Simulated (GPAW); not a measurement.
Runs of GPAW 26.7.0 on ZnO. All rows change the cell; the cell of one of them follows. The typed cell holds 2 atoms: a = 3.070 Å, b = 3.094 Å, c = 3.027 Å, α = 63.47°, β = 62.23°, γ = 62.29°. The cell comes from a database or a generator and needn't be the stable form of this composition.

```csv
task,level,potentials or basis,older calculator (legacy_gpaw),gap on the mesh (eV),pressure (GPa),largest force (eV/Å)
single point,BEEF-vdW,"GPAW PAW data sets (gpaw-data 1.2.1), pw",-,0.70,-,(a)
electron localisation function,r2SCAN,"GPAW PAW data sets (gpaw-data 1.2.1), pw",-,1.01,-14.0,(b)
atomic charges,LDA,"the program's PAW data sets (release 1.2.1) made for this functional, pw",yes,0.38,-20.6,0.08
single point,PBE,"GPAW PAW data sets (gpaw-data 1.2.1), pw",-,0.44,-7.3,0.27
```

Alike in all rows: no spin polarisation; cell all atoms moved at random, sigma 0.1 Å a component, cell strained at random, sigma 0.03; k mesh 10 × 10 × 10; cutoff (eV) 800; smearing fermi-dirac 0.05 eV.

**Question.** Estimate the missing entries.

**Answer.** (a) 0.33; (b) 0.19.

Caveats: the PAW data sets were made with another functional, which shifts forces and pressure a little (some runs); so large a pressure means that the cell lies far from this level's equilibrium, or that cutoff or potentials fall short (some runs).

A k mesh can miss the band edges.

Time and hardware: 4 timed runs behind this (inputs of 2 atoms) needed 3.1 to 11 min of wall time each, on one thread of Intel Xeon Platinum 8488C (Sapphire Rapids). For example: PBE single point, 3.8 min; BEEF-vdW single point, 3.8 min. The times give a sense of scale, and aren't a controlled comparison. The hosts were shared with other jobs, which can slow a run.
